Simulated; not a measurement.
Structure: a 6-atom cell of BaH2 (P6_3/mmc) from a materials database, at its r2SCAN minimum. Space group P6_3/mmc (No. 194), hexagonal; a = 4.437 Å, c = 6.003 Å in the conventional setting, 17.05 Å³ an atom. Ba has 11 H at 2.56–3.00 Å; H has 5 Ba at 2.56–3.00 Å and 6 H at 2.97 Å; H has 6 Ba at 2.97 Å and 8 H at 2.97–3.00 Å.

```cif
data_structure
_symmetry_space_group_name_H-M 'P6_3/mmc'
_symmetry_Int_Tables_number 194
_cell_length_a 4.4365
_cell_length_b 4.4365
_cell_length_c 6.0026
_cell_angle_alpha 90.000
_cell_angle_beta 90.000
_cell_angle_gamma 120.000
_cell_volume 102.32
loop_
_atom_site_label
_atom_site_type_symbol
_atom_site_symmetry_multiplicity
_atom_site_Wyckoff_symbol
_atom_site_fract_x
_atom_site_fract_y
_atom_site_fract_z
_atom_site_occupancy
Ba1 Ba 2 c 0.66667 0.33333 0.75000 1
H1 H 2 d 0.33333 0.66667 0.75000 1
H2 H 2 a 0.00000 0.00000 0.50000 1
```

The questions ask for values computed with a PAW code on this geometry. Non-magnetic throughout; all numbers are computed.

(1) Is there a gap with r2SCAN, and of what kind?

(2) What does LDA give for the gap (6×6×4 mesh)?

(3) What does PBE+SOC give for the gap (6×6×4 mesh)?

(4) Estimate the gap with PBE0 on 6×6×4.

(5) Estimate the gap with Hartree-Fock on 6×6×4.

(6) Order these levels by the gap that they give, smallest first.
A. HSE06
B. LDA
C. PBE0
D. PBE
E. r2SCAN
F. Hartree-Fock
G. DDH-PBE0

(7) Relaxed again with PBEsol, is the cell stable at the zone centre, and where do its optical modes lie?

## Answers

(1) The r2SCAN gap is indirect, 2.28 eV (Γ to H), below the direct gap of 3.30 eV at Γ–A (0.50 of the way from Γ).

(2) LDA gives an indirect gap of 1.47 eV, from Γ to H; the least direct gap is 2.55 eV at Γ–A (0.50 of the way from Γ). The gap differs by -0.81 eV from r2SCAN's.

(3) PBE+SOC gives an indirect gap of 1.79 eV, from Γ to H; the least direct gap is 2.80 eV at Γ–A (0.50 of the way from Γ). Spin-orbit coupling itself accounts for -0.01 eV. The gap differs by -0.49 eV from r2SCAN's.

(4) PBE0 gives an indirect gap of 3.34 eV, from Γ to H; the least direct gap is 4.42 eV at Γ–A (0.50 of the way from Γ). The gap differs by +1.06 eV from r2SCAN's.

(5) Hartree-Fock gives an indirect gap of 9.18 eV, from Γ to H; the least direct gap is 10.37 eV at Γ–A (0.50 of the way from Γ). The gap differs by +6.90 eV from r2SCAN's.

(6) B (1.47 eV), D (1.80 eV), E (2.28 eV), A (2.66 eV), G (3.03 eV), C (3.34 eV), F (9.18 eV).

(7) The zone-centre optical frequencies run from 80 to 955 cm⁻¹, none imaginary (the rest of the zone wasn't tested). With the long-range field the highest mode reaches 1059 cm⁻¹. The program warns that the force constants, and all that is formed from them, aren't settled on this k mesh.

Only the levels marked +SOC include spin-orbit coupling.

The meshes of the hybrids are coarse, so their gaps aren't converged to the digits shown.

Timing: 13 timed runs behind this took 4.7 s to 7.3 min of wall time each (median 24 s), on 4 threads of Intel Xeon at 2.5 GHz (Skylake/Cascade Lake). Among them: LDA single point (6 atoms), 4.7 s; r2SCAN single point (6 atoms), 13 s; PBE relaxation (6 atoms), 14 s; r2SCAN relaxation (6 atoms), 24 s; PBEsol phonon run, 1.7 min; HSE06 single point (6 atoms), 6.9 min. Launch command: `dft run input.yaml --threads 4 --pin off --max-ram 7372MiB --backend cpu --events-out ev --progress --plain --runs-dir out`. The times give a sense of scale, and aren't a controlled comparison. The hosts were shared with other jobs. The program was a development build.
